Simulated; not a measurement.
The system is YSi.

```
Y Si
1.0
     2.14330   -5.28377    0.00000
     2.14330    5.28377    0.00000
     0.00000    0.00000    3.83365
Y Si
2 2
Direct
  0.85937 0.14063 0.25000
  0.14063 0.85937 0.75000
  0.57552 0.42448 0.25000
  0.42448 0.57552 0.75000
```

The cell is a database's computed one.

Program: an electronic-structure code. Alike in all runs: potentials or basis built-in PAW; cell as given; cutoff (eV) 420. Hardware: 2 threads of Intel(R) Xeon(R) Platinum 8488C (Sapphire Rapids), on a shared host.

Question: Order these runs on this cell by their wall time, lowest first.
A. task band structure; level revPBE; spin off; k mesh 7 × 7 × 7; smearing fermi-dirac 0.05 eV; points for each segment of the path 14
B. task band structure; level PBEsol; spin SOC, no magnetisation; k mesh 5 × 5 × 5; smearing fermi-dirac 0.05 eV; points for each segment of the path 14
C. task single point; level PBE; spin off; k mesh 7 × 7 × 7; smearing gaussian 0.029 eV

Answer: C (2.1 s), A (6 s), B (44 s).
